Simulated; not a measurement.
NaNiO2:

```xyz
4
Lattice="1.4726 0.8502 5.1728 -1.4726 0.8502 5.1728 0.0000 -1.7004 5.1728" Properties=species:S:1:pos:R:3 pbc="T T T"
Ni    0.0000    0.0000    0.0000
Na    0.0000    0.0000    7.7593
O     0.0000    0.0000   11.3446
O     0.0000    0.0000    4.1740
```

Measurements of this composition are mostly on another form, of space group No. 12.

Base run:

- Program: an electronic-structure code
- Functional: PBEsol
- Potentials or basis: built-in PAW
- Cutoff: 420 eV
- Density cutoff: 1680 eV
- k mesh: 10 × 10 × 10
- Occupations: fermi-dirac, width 0.05 eV
- Spin: collinear spin, ferromagnetic start
- Starting moments: [1.0, 0.0, 0.0, 0.0] μB
- Hubbard terms: Ni d U = 2 eV

Its results: band gap on the k mesh none (metal or under the smearing width); pressure -0.3 GPa; net moment 1.00 μB per cell; site moments Ni +0.89; Na +0.01; O +0.03 μB; largest force 0.174 eV/Å.

Problem. The run is repeated on the same cell with these changes: hubbard terms from Ni d U = 2 eV to none; hubbard projectors from ortho-atomic (the default) to none. What comes out?

Solution. Band gap on the k mesh none (metal or under the smearing width); pressure -1.2 GPa; net moment 1.00 μB per cell; site moments Ni +0.74; Na +0.01; O +0.10 μB; largest force 0.315 eV/Å.

Caveats: a cell with one magnetic atom can't hold antiferromagnetic order, which such compounds often take; the PAW data sets come from PBE, with cores solved anew for the run's functional, which leaves a small shift of forces and pressure; the density of states is complete only up to the lowest level of the last band computed; the magnetic or orbital state may not be the lowest (some runs); semilocal functionals often make such compounds metallic where correlation or magnetic order opens a gap, which also shifts bond lengths (some runs).

Not every run made on this cell is shown here.

Run times: of two timed runs behind this (inputs of 4 atoms), the shorter took 45 s of wall time and the longer 7.7 min, on 2 threads of Arm Neoverse N1. Launch command: `dft run input.yaml --threads 2 --pin off --max-ram 5632MiB --backend cpu --events-out ev --progress --plain --runs-dir out`. The hosts were shared with other jobs. The program was a development build.
